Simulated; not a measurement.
Crystal: LaTe2.

```
La Te
1.0
     4.55600    0.00000    0.00000
     0.00000    4.55600    0.00000
     0.00000    0.00000    9.17600
La Te
2 4
Direct
  0.00000 0.50000 0.72500
  0.50000 0.00000 0.27500
  0.00000 0.50000 0.36200
  0.50000 0.00000 0.63800
  0.50000 0.50000 0.00000
  0.00000 0.00000 0.00000
```

Program: an electronic-structure code. Alike in all runs: task band structure; potentials or basis built-in PAW; cell as given; cutoff (eV) 420; smearing fermi-dirac 0.05 eV.

Q: Order these runs on this cell by their pressure, lowest first.
A. level RPBE; spin off; k mesh 6 × 6 × 3
B. level PBEsol; spin SOC, no magnetisation; k mesh 5 × 5 × 3
C. level BLYP; spin off; k mesh 6 × 6 × 3

A: B (-2.0 GPa), A (2.4 GPa), C (4.9 GPa).

Caveats: the PAW data sets come from PBE, with cores solved anew for the run's functional, which leaves a small shift of forces and pressure.

Runs at the PBE level aren't shown here.

Cost: 3 timed runs behind this (inputs of 6 atoms) needed 22 s to 6.9 min of wall time each, on 2 threads of Intel Xeon Platinum 8259CL (Skylake/Cascade Lake). The hosts were shared with other jobs. The program was a development build.
